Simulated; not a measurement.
# Al2O3 (R3m): reference runs

How does Al2O3 come out in PBE? The cell is run as given and disturbed.

Everything below comes from runs of the program. Logs are shortened: lines on timing, memory, paths and dates and some standing lists are left out, and cuts for length are marked.

### Step 1. The structure

The structure is trigonal, space group R3m (No. 160). Conventional cell: a = 3.002 Å, b = 3.002 Å, c = 17.300 Å, α = 90.00°, β = 90.00°, γ = 120.00°. Around Al (site symmetry 3m) lie 5 O at 1.73 to 1.96 Å. Al (site symmetry 3m) is surrounded by 6 O at 1.96 to 1.98 Å. O (site symmetry 3m) has 4 Al at 1.96 Å as nearest neighbours. Around O (site symmetry 3m) lie 4 Al at 1.92 to 1.98 Å. O (site symmetry 3m) is surrounded by 3 Al at 1.73 Å.

Measurements of this composition are mostly on another form, of space group No. 167.

### Step 2. Single point, PBE

input.yaml

```yaml
crystal:
  lattice:
    - [1.500843248, 0.8665122532, 5.76671378]
    - [-1.500843248, 0.8665122532, 5.76671378]
    - [0.0, -1.7330245065, 5.76671378]
  atoms:
    - { symbol: Al, position: [0.30673961, 0.30673961, 0.30673961] }
    - { symbol: Al, position: [0.80706128, 0.80706128, 0.80706128] }
    - { symbol: O, position: [0.19349481, 0.19349481, 0.19349481] }
    - { symbol: O, position: [0.41787587, 0.41787587, 0.41787587] }
    - { symbol: O, position: [0.97182741, 0.97182741, 0.97182741] }
hamiltonian:
  xc: pbe
  pseudopotentials: { kind: paw }
kpoints:
  mp_grid: { grid: [10, 10, 10] }
scf:
  occupations: { method: fermi_dirac, width: 0.05 }
output:
  forces: true
  stress: true
  eigenvalues: true
  write_density: true
  write_potential: true
  elf: true
  volumetric_format: npy
```

Potentials or basis: built-in PAW.

Started as:

```console
> dft run input.yaml --threads 2 --pin off --max-ram 5120MiB --backend cpu --events-out ev --progress --plain --runs-dir out
```

The program printed:

```text
Warning: RAYON_NUM_THREADS=2 ignored (pool sized by the plan → 2); use --threads N
basis.fft_grid_basis auto: the FFT boxes are laid along the combinations [[1, -1, 0], [0, 1, 0], [0, -1, 1]] of the cell's own vectors, 3.002, 6.021 and 3.002 Å long. The dense box has 24×45×24 points. Along the cell's own vectors, as sized, it would have 45×45×45, 3.52 times as many. Of the 6 symmetry operations that the crystal satisfies within crystal.symmetry.tolerance (time reversal apart; of a slab, those that keep its plane) the dense box along the cell's own vectors carries 6, and the one as laid loses 4 of those. basis.fft_grid_basis: typed keeps the cell's own vectors: state it where this run's energies or levels are differenced outside the engine with another run's, or held beside a run that keeps those vectors. Those combinations have planes normal to reciprocal vector 3, as the cell's own vectors have. Each planar average written beside output.write_density, output.write_potential has a row for each plane of the box: 24. The volumetric files lie along those combinations, not along the cell's own vectors: a cube or XSF file states them, and fields.json those of NumPy files.
Engine: dft, x86_64-unknown-linux-gnu
Pseudopotentials: kind: paw
Pseudopotential: Al, paw, valence charge 3, recommended cutoff 420 eV (normal), Al.paw
Pseudopotential: O, paw, valence charge 6, recommended cutoff 420 eV (normal), O.paw
Functional definition: PBE
  parameter kappa = 0.804
  parameter beta = 0.06672455060314922
  exchange = pbe_x(kappa = kappa, mu = beta*pi^2/3)
  correlation = pbe_c(beta = beta)
Crystal: 5 atoms, lattice volume = 44.998 Å³
Basis set: ecut = 420 eV, 841 PW (Γ), FFT grids on a1−a2, a2, −a2+a3, exchange–correlation on 48×90×48 points (8 copies of the dense FFT grid, shifted against one another)
Bands: 17, of which v1, the nominal top of the filled ones, is band 12 counted from 1 (11 counted from 0)
Symmetry: 6 space group operations
Space group: R3m (ITA 160), of the structure as read, at distance tolerance 3.6e-5 Å
k-points: 116 of 1000 (time reversal used)
Non-local potential: Al, projectors of the file, l = 0: 2, l = 1: 2, l = 2: 1
Non-local potential: O, projectors of the file, l = 0: 2, l = 1: 2, l = 2: 1
PAW form: soft (Blöchl's): semilocal exchange-correlation on the pseudo side does not see the compensation charge
PAW one-centre angular grid: Al, 110 points (default); XC on 64 Gauss nodes
PAW one-centre angular grid: O, 110 points (default); XC on 64 Gauss nodes
Initial density: superposition of atomic densities (neutral atoms: chi_scale 0, normalization atom), corrected by the library's trained network
Initial wavefunctions: pseudopotential atomic-orbital guess
Functional: x = pbe(κ = 0.804, μ = 0.2195149727645171), c = pbe(β = 0.06672455060314922)
SCF iter   1: F=—  HF=-2784.313624 eV  |F-HF|=—  |Δ(HF+E_count)|=         —  Δρ=2.55e-3  dr2=4.12e-3  ethr=1.77e-3  ⟨swp⟩=5.8  Hψ=11352  notcnv=0
preconditioner: auto → none  [insulator: Δε(μ)=4.310 eV  Ē_g=16.790 eV  σ=0.050 eV  W_gap=1.00  n_scr=10 (ndim 8)  ℏωp=27.1 eV  f_vac=0.000  D(μ)=0.00/eV (n_scr^D=0)  ε∞_Penn≈3.6]
SCF iter   2: F=—  HF=-2784.313293 eV  |F-HF|=—  |Δ(HF+E_count)|=   3.31e-4  Δρ=9.55e-4  dr2=3.26e-4  ethr=1.72e-5  ⟨swp⟩=2.4  Hψ=4311  notcnv=0
SCF iter   3: F=—  HF=-2784.313472 eV  |F-HF|=—  |Δ(HF+E_count)|=   1.79e-4  Δρ=3.58e-4  dr2=2.86e-5  ethr=1.36e-6  ⟨swp⟩=2.8  Hψ=2896  notcnv=0
SCF iter   4: F=—  HF=-2784.313491 eV  |F-HF|=—  |Δ(HF+E_count)|=   1.90e-5  Δρ=6.67e-5  dr2=8.48e-7  ethr=1.19e-7  ⟨swp⟩=2.1  Hψ=2925  notcnv=0
iter 5 did not close the SCF: its close was put off for the readings that it lacked (scf_convergence_deferred on its scf_iter line)
SCF iter   5: F=-2784.313492 eV  HF=-2784.313492 eV  |F-HF|=2.97e-8  |Δ(HF+E_count)|=   7.29e-7  Δρ=1.32e-5  dr2=4.45e-8  ethr=3.53e-9  ⟨swp⟩=2.0  Hψ=2911  notcnv=0
SCF iter   6: F=-2784.313492 eV  HF=-2784.313492 eV  |F-HF|=1.45e-10  |Δ(HF+E_count)|=   4.17e-8  Δρ=3.89e-6  dr2=4.92e-9  ethr=1.85e-10  ⟨swp⟩=8.7  Hψ=13923  notcnv=0
SCF 1 converged in 6 iterations: F = -2784.313492 eV  dr2 = 4.92e-9
SCF converged after 6 iterations
Free energy (F): -2784.313492 eV
Harris-Foulkes:  -2784.313492 eV  (|F-HF|=1.45e-10)
Internal energy: -2784.313492 eV  (E = F + TS)
E sigma→0 (E₀):  -2784.313492 eV
Fermi energy:    10.012895 eV
--- Per-component energies (eV) ---
  E_band       = 20.141104
  E_kinetic    = 590.608024
  E_local      = -1034.181241  (includes V_loc(G=0)·N_el)
  E_nonlocal   = 162.774970
  E_hartree    = 382.797130
  E_xc         = -306.227517
  E_vxc        = -347.703022  (∫ρ·V_xc dr)
  E_paw        = -1411.141234  (= ΣΔE_a)
  E_vpaw       = -116.958764  (= ΣTr[D̂ρ^β])
  E_aug_tail   = 0.007610  (compensation charges beyond the density's cutoff)
  E_ewald      = -1168.951235
  E_smearing   = -0.000000  (= −TS)
  E_closure    = 0.000000  (closes the sum)
  Σ components = -2784.313492   (vs F -2784.313492, Δ=0.00e0)
--- Forces (eV/Å), atoms counted from 1 ---
  atom   1  Al     0.00000000    -0.00000000     0.00267363
  atom   2  Al    -0.00000000     0.00000000    -0.02162514
  atom   3  O      0.00000000    -0.00000000     0.07823036
  atom   4  O     -0.00000000     0.00000000    -0.05018540
  atom   5  O      0.00000000     0.00000000    -0.00910562
  max |Σ_I F_I| component: 1.22e-5 eV/Å
--- Stress (GPa, compression-positive) ---
        8.049602       0.000000       0.000000
        0.000000       8.049602       0.000000
        0.000000       0.000000       6.920087
  P = ⅓ Tr σ = 7.6731 GPa (76.731 kbar)
--- Band table (eV; the first three rows and the last of 116) ---
  k-point 0: bands = ["-11.9834", "-10.2229", "-9.0732", "2.8287", "3.3934", "3.9604", "3.9604", "5.9488", "5.9488", "6.8414", "6.8414", "7.8520", "12.1526", "15.5796", "15.7328", "20.4117", "20.4117"]
  k-point 1: bands = ["-11.8808", "-10.1658", "-9.0319", "2.5564", "3.3167", "3.8974", "3.9728", "5.7640", "5.8277", "6.4656", "6.8490", "7.7147", "12.7200", "15.8334", "16.0426", "20.0114", "20.7203"]
  k-point 2: bands = ["-11.5946", "-10.0069", "-8.9362", "1.9360", "3.0104", "3.7400", "3.8870", "5.1592", "5.5492", "6.1013", "6.8383", "7.3833", "13.8426", "16.1032", "16.8800", "19.3354", "20.0979"]
  k-point 115: bands = ["-11.7350", "-10.8480", "-8.6306", "1.7996", "3.9459", "3.9459", "5.6976", "6.0215", "6.0215", "6.0383", "6.7812", "6.7812", "13.6280", "14.3429", "15.5726", "20.3409", "20.3409"]
```

Run time: 5.2 s. Hardware: 2 threads of Intel Xeon at 2.70GHz, shared host; peak memory 0.41 GiB.

Results:

```yaml
Free_energy: -2784.3135 eV
Pressure: 7.7 GPa
Largest_force: 0.078 eV/Å
Band_gap_on_the_k_mesh: 4.30 eV, direct
```

Forces on the atoms (eV/Å):
```
Al   0.000  0.000  0.003
Al   0.000  0.000 -0.022
O    0.000  0.000  0.078
O    0.000  0.000 -0.050
O    0.000  0.000 -0.009
```

Caveat: the pressure holds a Pulay correction of +0.8 GPa for the finite cutoff. PBE gaps usually lie below the measured ones, often by a third to a half.

### Step 3. Single point, PBE (atoms moved at random, drawn with an rms of 0.05 Å)

input.yaml

```yaml
crystal:
  lattice:
    - [1.500843248, 0.8665122532, 5.76671378]
    - [-1.500843248, 0.8665122532, 5.76671378]
    - [0.0, -1.7330245065, 5.76671378]
  atoms:
    - { symbol: Al, position: [0.30997, 0.299263, 0.305] }
    - { symbol: Al, position: [0.812842, 0.794649, 0.814198] }
    - { symbol: O, position: [0.186718, 0.19547, 0.191934] }
    - { symbol: O, position: [0.424611, 0.415435, 0.418051] }
    - { symbol: O, position: [0.969794, 0.960831, 0.987286] }
hamiltonian:
  xc: pbe
  pseudopotentials: { kind: paw }
kpoints:
  mp_grid: { grid: [10, 10, 10] }
scf:
  occupations: { method: fermi_dirac, width: 0.05 }
output:
  forces: true
  stress: true
  eigenvalues: true
```

Potentials or basis: built-in PAW.

Started as:

```console
> dft run input.yaml --threads 2 --pin off --max-ram 5120MiB --backend cpu --events-out ev --progress --plain --runs-dir out
```

The program printed:

```text
Warning: RAYON_NUM_THREADS=2 ignored (pool sized by the plan → 2); use --threads N
basis.fft_grid_basis auto: the FFT boxes are laid along the combinations [[1, 0, -1], [0, 1, -1], [0, 0, 1]] of the cell's own vectors, 3.002, 3.002 and 6.021 Å long. The dense box has 24×24×45 points. Along the cell's own vectors, as sized, it would have 45×45×45, 3.52 times as many. basis.fft_grid_basis: typed keeps the cell's own vectors: state it where this run's energies or levels are differenced outside the engine with another run's, or held beside a run that keeps those vectors.
[... 9 set-up lines as earlier in the session ...]
Crystal: 5 atoms, lattice volume = 44.998 Å³
[... 41 lines left out ...]
  E_ewald      = -1167.226083
  E_smearing   = -0.000000  (= −TS)
  E_closure    = -0.000000  (closes the sum)
  Σ components = -2784.240853   (vs F -2784.240853, Δ=0.00e0)
--- Forces (eV/Å), atoms counted from 1 ---
  atom   1  Al    -0.11794170    -0.88997550     0.44797974
  atom   2  Al    -0.26640518     0.18770013    -0.64044325
  atom   3  O      0.35659775    -0.13436050     1.20477223
  atom   4  O     -0.01014201    -0.17933170    -0.72761011
  atom   5  O      0.03789355     1.01596957    -0.28466731
  max |Σ_I F_I| component: 3.13e-5 eV/Å
--- Stress (GPa, compression-positive) ---
       13.237372      -0.011700       0.491322
       -0.011706       6.161241       0.111909
        0.491315       0.111933       6.496505
  P = ⅓ Tr σ = 8.6317 GPa (86.317 kbar)
--- Band table (eV; the first three rows and the last of 504) ---
  k-point 0: bands = ["-12.0551", "-10.3504", "-8.8960", "2.9575", "3.3594", "3.7403", "3.9057", "5.8344", "5.8836", "6.9241", "7.0045", "7.8885", "12.1239", "15.5390", "15.8387", "20.2705"]
  k-point 1: bands = ["-11.9557", "-10.2875", "-8.8583", "2.6577", "3.2635", "3.6798", "3.9477", "5.6678", "5.7450", "6.5700", "6.9967", "7.7638", "12.6898", "15.8140", "16.1457", "19.8762"]
  k-point 2: bands = ["-11.6801", "-10.1116", "-8.7712", "1.9801", "2.9662", "3.5285", "3.8645", "5.1326", "5.4674", "6.1801", "6.9692", "7.4525", "13.8119", "16.2006", "16.9053", "19.2594"]
  k-point 503: bands = ["-11.8336", "-10.8811", "-8.5208", "1.8568", "3.7265", "3.8936", "5.7547", "5.9182", "5.9350", "6.0273", "6.8849", "6.9551", "13.5440", "14.4007", "15.6304", "20.2401"]
```

Wall time 12 s (2 threads of Intel Xeon at 2.70GHz, shared host); peak memory 0.67 GiB.

What came out:

```
Free energy            : -2784.2409 eV
Pressure               : 8.6 GPa
Largest force          : 1.264 eV/Å
Band gap on the k mesh : 4.24 eV, direct
```

Forces on the atoms (eV/Å):
```
Al  -0.118 -0.890  0.448
Al  -0.266  0.188 -0.640
O    0.357 -0.134  1.205
O   -0.010 -0.179 -0.728
O    0.038  1.016 -0.285
```

Levels at points of the mesh, in eV from the valence-band top:
```csv
k point,band 8,band 9,band 10,band 11,band 12,band 13,band 14,band 15,band 16
"(0.00, 0.00, 0.00)",-2.05,-2.00,-0.96,-0.88,0.00,4.24,7.65,7.95,12.38
"(0.00, 0.00, -0.50)",-3.05,-2.98,-2.33,-1.07,-0.84,6.90,8.33,9.57,11.17
"(0.00, -0.50, 0.00)",-2.99,-2.98,-2.26,-1.06,-0.93,6.70,8.33,9.58,11.42
"(0.00, -0.50, -0.50)",-2.76,-2.72,-2.17,-1.33,-1.20,6.62,8.20,9.22,11.66
"(-0.50, 0.00, 0.00)",-3.04,-2.91,-2.29,-1.11,-0.88,6.73,8.24,9.56,11.29
"(-0.50, 0.00, -0.50)",-2.71,-2.67,-2.22,-1.32,-1.23,6.61,8.21,9.27,11.77
"(-0.50, -0.50, 0.00)",-2.79,-2.71,-2.13,-1.29,-1.26,6.79,8.21,9.28,11.62
"(-0.50, -0.50, -0.50)",-1.97,-1.95,-1.86,-1.00,-0.93,5.66,6.51,7.74,12.35
```

Caveat: the pressure holds a Pulay correction of +0.8 GPa for the finite cutoff.
